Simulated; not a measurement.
# LaNiSnH2 (P6_3/mmc): the equilibrium volume

At what volume is LaNiSnH2 (P6_3/mmc) free of pressure?

Computed with an electronic-structure code (DFT PBE, scalar-relativistic, plane waves, PAW, unless a step's input says otherwise).

### 1 The system as given

The structure is hexagonal, space group P6_3/mmc (No. 194). The conventional cell has a = 4.461 Å, b = 4.461 Å, c = 8.708 Å, α = 90.00°, β = 90.00°, γ = 120.00°. H (site symmetry 3m) has 1 Ni at 1.61 Å in its first shell of neighbours. La (site symmetry -3m) is surrounded by 6 H at 2.64 Å. Ni (site symmetry -6m2) is surrounded by 2 H at 1.61 Å. Sn (site symmetry -6m2) has 3 Ni at 2.58 Å and 2 H at 2.75 Å in its first shell of neighbours.

As a file:

```xyz
10
Lattice="4.4610 0.0000 0.0000 -2.2305 3.8634 0.0000 0.0000 0.0000 8.7078" Properties=species:S:1:pos:R:3 pbc="T T T"
H     0.0000    2.5756    4.9231
H     2.2305    1.2878    3.7847
H     0.0000    2.5756    8.1386
H     2.2305    1.2878    0.5692
La    0.0000    0.0000    0.0000
La    0.0000    0.0000    4.3539
Ni    2.2305    1.2878    2.1769
Ni    0.0000    2.5756    6.5308
Sn    0.0000    2.5756    2.1769
Sn    2.2305    1.2878    6.5308
```

The moments start at Ni 0.80 μB.

### 2 At the starting volume (PBE, 6×6×2 mesh)

Contents of input.yaml:

```yaml
crystal:
  lattice:
    - [4.46104571, 0.0, 0.0]
    - [-2.23052286, 3.86337891, 0.0]
    - [0.0, 0.0, 8.70778816]
  atoms:
    - { symbol: H, position: [0.3333333333, 0.6666666667, 0.565369] }
    - { symbol: H, position: [0.6666666667, 0.3333333333, 0.434631] }
    - { symbol: H, position: [0.3333333333, 0.6666666667, 0.934631] }
    - { symbol: H, position: [0.6666666667, 0.3333333333, 0.065369] }
    - { symbol: La, position: [0.0, 0.0, 0.0] }
    - { symbol: La, position: [0.0, 0.0, 0.5] }
    - { symbol: Ni, position: [0.6666666667, 0.3333333333, 0.25], spin: 0.8 }
    - { symbol: Ni, position: [0.3333333333, 0.6666666667, 0.75], spin: 0.8 }
    - { symbol: Sn, position: [0.3333333333, 0.6666666667, 0.25] }
    - { symbol: Sn, position: [0.6666666667, 0.3333333333, 0.75] }
basis:
  ecutwfc: 420
kpoints:
  mp_grid: { grid: [6, 6, 2] }
hamiltonian:
  xc: pbe
scf:
  occupations: { method: gaussian, width: 0.1 }
  lower_state_search: "off"
output:
  forces: true
  stress: true
  eigenvalues: true
  populations: true
magnetization:
  spin_polarized: true
```

Launch:

```
$ dft run input.yaml --threads 8 --pin off --max-ram 14336MiB --backend cpu --events-out ev --progress --plain --runs-dir out
```

What it wrote, cut to the lines that bear on the results:

```text
Warning: RAYON_NUM_THREADS=8 ignored (pool sized by the plan → 8); use --threads N
La: projections on atomic orbitals take those of the free atom [Kr 4d10] 4f0 5s2 5p6 5d1 6s2, of charge +0.00 (hamiltonian.pseudopotentials.projection_atoms); the dataset's partial waves leave at most 1.9e-5 of an orbital's norm unspanned inside its sphere
[...]
Pseudopotentials: kind: paw
Pseudopotential: H, paw, valence charge 1, recommended cutoff 420 eV (normal), H.paw
Pseudopotential: La, paw, valence charge 11, recommended cutoff 420 eV (normal), La.paw
Pseudopotential: Ni, paw, valence charge 18, recommended cutoff 420 eV (normal), Ni.paw
Pseudopotential: Sn, paw, valence charge 14, recommended cutoff 420 eV (normal), Sn.paw
Functional definition: PBE
[...]
Crystal: 10 atoms, lattice volume = 150.076 Å³
Basis set: ecut = 420 eV, 2963 PW (Γ), exchange–correlation on 60×60×120 points (8 copies of the dense FFT grid, shifted against one another)
Bands: 56, of which v1, the nominal top of the filled ones, is band 45 counted from 1 (44 counted from 0)
Symmetry: 24 space group operations
Space group: P63/mmc (ITA 194), of the structure as read, at distance tolerance 5.3e-5 Å
Magnetic group: BNS 194.263 (UNI 1493), of the structure as read, at distance tolerance 5.3e-5 Å
k-points: 14 of 72
[...]
Starting moments: Σ|m| = 1.6 μB on 2 of 10 sites
[...]
SCF iter   1: F=—  HF=-36299.849150 eV  |F-HF|=—  |Δ(HF+E_count)|=         —  Δρ=7.71e-2 (↑7.71e-2 ↓4.87e-2)  dr2=1.79e1  dr2_m=3.85e-1  M=0.841 μB ∫|m|=1.028 μB  β_m=0.30  ethr=3.10e-3  ⟨swp⟩=5.6  Hψ=5582  notcnv=0
[...]
WARN: the starting moments were not kept: the SCF closed with an absolute magnetisation of 1.1e-5 μB, where they sum to 1.6 μB in size (2 sites). That is at most 0.1 of that sum. Measured as dr2_m measures the in/out step, that magnetisation stands 5.0e-12 eV from none, at or under the [...]
SCF converged after 18 iterations
Magnetization: 0.0000 μB (45.0000 up, 45.0000 down)
Absolute magnetization: 0.0000 μB (∫|ρ↑−ρ↓|, with the PAW one-centre terms)
Spin contamination: 0.0000 ħ² per cell (⟨S²⟩ above its minimum at these occupations)
[...]
Free energy (F): -36297.304767 eV
[...]
E sigma→0 (E₀):  -36297.294496 eV
Entropy (-TS):   -0.020542 eV (-2.054 meV/atom)
Fermi energy:    12.062285 eV
[...]
--- Forces (eV/Å), atoms counted from 1 ---
  atom   1  H      0.00000000     0.00000000     0.07123420
  atom   2  H     -0.00000000    -0.00000000    -0.07123420
  atom   3  H      0.00000000     0.00000000    -0.07123420
  atom   4  H     -0.00000000    -0.00000000     0.07123420
  atom   5  La    -0.00000000     0.00000000    -0.00000000
  atom   6  La     0.00000000    -0.00000000    -0.00000000
  atom   7  Ni     0.00000000     0.00000000    -0.00000000
  atom   8  Ni    -0.00000000    -0.00000000     0.00000000
[...]
--- Stress (GPa, compression-positive) ---
       -0.884530       0.000000      -0.000000
        0.000000      -0.884530      -0.000000
       -0.000000      -0.000000      -0.000933
  P = ⅓ Tr σ = -0.5900 GPa (-5.900 kbar)
--- Band table (eV; the first three rows and the last of 28) ---
[...]
--- Löwdin populations: 10 sites ---
  site symbol       q [e]    m [muB]
     0      H      1.1441     0.0000
     1      H      1.1441     0.0000
     2      H      1.1441     0.0000
     3      H      1.1441     0.0000
     4     La     10.8172     0.0000
     5     La     10.8172     0.0000
     6     Ni     17.4593     0.0000
     7     Ni     17.4593     0.0000
     8     Sn     14.2492    -0.0000
     9     Sn     14.2492    -0.0000
  spilling = 0.004136 (of n_electrons = 90.000000)
```

Wall time 6.4 s (8 threads of Arm Neoverse V1, shared host); peak memory 0.86 GiB.

This gives: volume 15.008 Å³/atom, pressure -0.59 GPa, metallic, no moment left.

### 3 Full relaxation

Contents of input.yaml:

```yaml
crystal:
  lattice:
    - [4.46104571, 0.0, 0.0]
    - [-2.23052286, 3.86337891, 0.0]
    - [0.0, 0.0, 8.70778816]
  atoms:
    - { symbol: H, position: [0.3333333333, 0.6666666667, 0.565369] }
    - { symbol: H, position: [0.6666666667, 0.3333333333, 0.434631] }
    - { symbol: H, position: [0.3333333333, 0.6666666667, 0.934631] }
    - { symbol: H, position: [0.6666666667, 0.3333333333, 0.065369] }
    - { symbol: La, position: [0.0, 0.0, 0.0] }
    - { symbol: La, position: [0.0, 0.0, 0.5] }
    - { symbol: Ni, position: [0.6666666667, 0.3333333333, 0.25] }
    - { symbol: Ni, position: [0.3333333333, 0.6666666667, 0.75] }
    - { symbol: Sn, position: [0.3333333333, 0.6666666667, 0.25] }
    - { symbol: Sn, position: [0.6666666667, 0.3333333333, 0.75] }
basis:
  ecutwfc: 420
kpoints:
  mp_grid: { grid: [9, 9, 4] }
hamiltonian:
  xc: pbe
scf:
  occupations: { method: gaussian, width: 0.05 }
output:
  forces: true
  stress: true
  eigenvalues: true
relax:
  adjacent_minimum: "off"
  f_tol: 0.005
  max_steps: 80
  cell: { stress_tol: 0.05 }
```

Launch:

```
$ dft run input.yaml --threads 8 --pin off --max-ram 14336MiB --backend cpu --events-out ev --progress --plain --runs-dir out
```

What it wrote, cut to the lines that bear on the results:

```text
Warning: RAYON_NUM_THREADS=8 ignored (pool sized by the plan → 8); use --threads N
[...]
[... 6 set-up lines as earlier in the session ...]
[...]
Crystal: 10 atoms, lattice volume = 150.076 Å³
Basis set: ecut = 420 eV, 2963 PW (Γ), exchange–correlation on 60×60×120 points (8 copies of the dense FFT grid, shifted against one another)
Bands: 55, of which v1, the nominal top of the filled ones, is band 45 counted from 1 (44 counted from 0)
[... 1 set-up line as earlier in the session ...]
[...]
    - [-2.222220862923984, 3.84899943447188, -1.965477164468925e-34]
    - [5.259685937956333e-35, -2.629842968978169e-34, 8.72743302179859]
  atoms:
    - { symbol: H, position: [0.3333333333333333, 0.6666666666666667, 0.5668192780775382] }
    - { symbol: H, position: [0.6666666666666666, 0.33333333333333337, 0.4331807219224621] }
    - { symbol: H, position: [0.3333333333333333, 0.6666666666666667, 0.933180721922462] }
    - { symbol: H, position: [0.6666666666666666, 0.33333333333333337, 0.06681927807753803] }
    - { symbol: La, position: [9.685018634251299e-35, 1.4944890499365603e-34, -2.4901895924981054e-21] }
    - { symbol: La, position: [1.4152292860936488e-34, 9.128949784632683e-35, 0.5000000000000001] }
    - { symbol: Ni, position: [0.6666666666666666, 0.33333333333333337, 0.25000000000000006] }
    - { symbol: Ni, position: [0.3333333333333333, 0.6666666666666667, 0.7500000000000002] }
    - { symbol: Sn, position: [0.3333333333333333, 0.6666666666666667, 0.25000000000000006] }
    - { symbol: Sn, position: [0.6666666666666666, 0.33333333333333337, 0.7500000000000002] }
```

Wall time 23 s (8 threads of Arm Neoverse V1, shared host); peak memory 0.91 GiB.

Step by step:

| step | energy from step 1 (meV/atom) | largest force component (eV/Å) | pressure (GPa) | volume (Å³/atom) |
| --- | --- | --- | --- | --- |
| 1 | 0.0 | 0.066 | -0.67 | 15.008 |
| 2 | -0.3 | 0.033 | 0.45 | 14.835 |
| 3 | -0.4 | 0.017 | -0.06 | 14.941 |
| 4 | -0.4 | 0.012 | 0.03 | 14.928 |
| 5 | -0.4 | 0.000 | 0.00 | 14.930 |
| 6 | -0.4 | 0.000 | 0.00 | 14.930 |

Step 1 is the start. Step 6 repeats the geometry before it on a plane-wave basis chosen anew for the final cell, which leaves the energy as it was. The run keeps the 24 symmetry operations that it found, so it can't reach a distortion that breaks them.

In short: volume 14.930 Å³/atom, pressure 0.00 GPa, no gap.

### 4 The cell, before and after

The cell before and after:

| cell as typed | before | after | change |
| --- | --- | --- | --- |
| a (Å) | 4.461 | 4.444 | -0.4 % |
| b (Å) | 4.461 | 4.444 | -0.4 % |
| c (Å) | 8.708 | 8.727 | +0.2 % |
| volume (Å³/atom) | 15.008 | 14.930 | -0.5 % |
| shortest distance (Å) | 1.608 | 1.599 | -0.6 % |
| space group | P6_3/mmc | P6_3/mmc | same |

### 5 Results

| quantity | value |
| --- | --- |
| volume | 14.930 Å³/atom |
| pressure | 0.00 GPa |
| conventional cell | a = 4.444 Å, b = 4.444 Å, c = 8.727 Å, α = 90.00°, β = 90.00°, γ = 120.00° |
| gap on the mesh | none (metal) |

**Reading.** From the first run shown, the volume went from 15.01 to 14.93 Å³/atom (-0.5 %) in 2 runs, where the pressure is zero within 0.01 GPa. Spin polarisation wasn't allowed in this run. Spin–orbit coupling is left out, though the cell holds La; it can open a gap where p bands cross.
